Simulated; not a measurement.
**BaReH₉: a ladder of calculations**

Cell of run 1: a computed structure from the Materials Project (it need not be an observed phase).

Space group P6_3/mmc (No. 194); a = 5.2252, c = 9.6905 Å, γ = 120.00°.

```
site  Wyckoff  site symmetry       x       y       z
  Ba       2a           -3m.  0.0000  0.0000  0.5000
  Re       2c           -6m2  0.6667  0.3333  0.7500
  H5      12k            .m.  0.5332  0.0664  0.8736
  H9       6h            mm2  0.2994  0.1497  0.7500
```

One atom of each set is listed.

All runs are DFT with the program (plane waves and PAW, scalar-relativistic unless spin–orbit coupling is named, Γ-centred meshes, Fermi–Dirac smearing where given) in this cell.

Run 1: PBE, atoms as given; 420 eV, 6×6×3 k-points, smearing 0.02 eV.
Run 2: r2SCAN, atoms as given; 500 eV, 6×6×3 k-points, smearing 0.02 eV.
Run 3: PBE with spin–orbit coupling, atoms as given; 420 eV, 6×6×3 k-points, smearing 0.02 eV.

Q: What does each run give, and what moves the gradients most?

A: 

```
run   Ba V_zz (η)  Re V_zz (η)  H5 V_zz (η)  H9 V_zz (η)
  1  -2.83 (0.00)  3.80 (0.00)  1.19 (0.16)  1.39 (0.21)
  2  -2.95 (0.00)  3.58 (0.00)  1.17 (0.17)  1.37 (0.23)
  3  -2.83 (0.00)  3.83 (0.00)  1.18 (0.16)  1.39 (0.21)
```

V_zz in 10²¹ V/m². Against run 1, the gradient tensors on these sites move by at most 0.22 in run 2 (Re), 0.03 in run 3 (Re). Taken one at a time, the functional (r2SCAN with its higher cutoff) moves the tensors on these sites by up to 0.22 (largest principal value of the change, on Re), spin–orbit coupling by 0.03 (Re).

Time and hardware: 3 timed runs behind this (inputs of 22 atoms) took 21 s to 1.8 min of wall time each, on one thread of Intel Xeon Platinum 8259CL (Skylake/Cascade Lake). Launch command: `dft run input.yaml --threads 1 --pin off --max-ram 2560MiB --backend cpu --events-out ev --progress --plain --runs-dir out`. The hosts were shared, and the program was a development build.
